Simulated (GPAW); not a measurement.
InGaN2:

```
In Ga N
1.0
     3.39929    0.00000    0.00000
    -1.69964    2.94387    0.00000
     0.00000    0.00000    5.55161
In Ga N
1 1 2
Direct
  0.00000 0.00000 0.99840
  0.66667 0.33333 0.49536
  0.00000 0.00000 0.60222
  0.66667 0.33333 0.14562
```

The cell comes from a database or a generator and needn't be the stable form of this composition.

| Quantity | Value |
| --- | --- |
| Program | GPAW 26.7.0 |
| Task | relaxation of cell and atoms |
| Functional | PBEsol |
| Potentials or basis | PAW data sets generated in the run's folder for this functional |
| Cutoff | 800 eV |
| Basis | pw |
| k mesh | 6 × 6 × 3 |
| Occupations | fermi-dirac, width 0.05 eV |
| Spin | no spin polarisation |

At the start: pressure -3.9 GPa; volume 13.89 Å³/atom.

Where does the relaxation end?

Over 8 steps the energy falls by 6.0 meV/atom and the volume is 13.53 Å³/atom (-2.6 %); space group P3m1 (No. 156, to 0.05 Å).

The path:
| step | energy change (eV) | largest force (eV/Å) | pressure (GPa) | volume (Å³) |
| --- | --- | --- | --- | --- |
| 1 | 0.0000 | 0.5764 | -3.92 | 55.56 |
| 2 | -0.0098 | 0.3491 | -3.46 | 55.35 |
| 3 | -0.0219 | 0.1590 | -1.65 | 54.68 |
| 4 | -0.0232 | 0.1711 | -1.11 | 54.49 |
| 5 | -0.0239 | 0.0744 | -0.13 | 54.17 |
| 6 | -0.0240 | 0.0412 | -0.05 | 54.14 |
| 7 | -0.0240 | 0.0297 | -0.03 | 54.13 |
| 8 | -0.0240 | 0.0125 | -0.02 | 54.12 |

Final structure:
```yaml
crystal:
  lattice:
    - [3.36883, 0.00000, 0.00000]
    - [-1.68442, 2.91749, 0.00000]
    - [0.00000, 0.00000, 5.50660]
  atoms:
    - { symbol: In, position: [0.00000, 0.00000, 0.99806] }
    - { symbol: Ga, position: [0.66667, 0.33333, 0.49674] }
    - { symbol: N, position: [0.00000, 0.00000, 0.60510] }
    - { symbol: N, position: [0.66667, 0.33333, 0.14170] }
```

Caveat: the data sets keep Ga 3d, Li 1s and Be 1s frozen, and some such compounds lay over 1.5 % in volume off other programs; the real-space grid changes only in steps as the cell moves.

Timing: the PBEsol cell relaxation behind this (4 atoms in its input) needed 2.4 min on one thread of Intel Xeon Platinum 8488C (Sapphire Rapids). The host was shared with other jobs, which can slow a run.
